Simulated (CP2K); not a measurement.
The system is SiC (Moissanite 3C).

```
Si C
1.0
     3.08157    0.00000    0.00000
     1.54079    2.66872    0.00000
     1.54079    0.88957    2.51609
Si C
1 1
Direct
  0.00000 0.00000 0.00000
  0.75000 0.75000 0.75000
```

Base run:

* Program: CP2K 2026.2
* Functional: HLE16
* Potentials or basis: POTENTIAL_UZH Si GTH-PBE-q4, C GTH-PBE-q4; TZVP-MOLOPT-PBE-GTH basis
* Density cutoff: 9184 eV
* k mesh: 10 × 10 × 10
* Occupations: fermi-dirac, width 0.05 eV
* Spin: no spin polarisation

Its results: band gap on the k mesh 2.26 eV, indirect (least direct gap 5.28 eV); pressure -37.7 GPa.

After a change of settings the same cell gave: band gap on the k mesh 1.88 eV, indirect (least direct gap 5.00 eV); pressure 6.0 GPa. Which change was it?
A. functional from HLE16 to BLYP
B. functional from HLE16 to PBE
C. functional from HLE16 to LDA
D. functional from HLE16 to BEEF-vdW

A.

Caveats: the potentials were made for another functional, which shifts forces and pressure; the basis of atomic orbitals isn't converged, which shifts pressures, moduli and gaps; the potentials were made for a functional far from this one (some runs); the cell as given lies far from equilibrium (some runs).

Time and hardware: 7 timed runs behind this (inputs of 2 atoms) took 44 to 87 s of wall time each (median 46 s), on one thread of Arm Neoverse V2. For example: LDA band structure, 44 s; PBE band structure, 45 s; BLYP band structure, 46 s; HLE16 band structure, 51 s; BEEF-vdW band structure, 78 s. This isn't a like-for-like benchmark. The hosts were shared with other jobs.
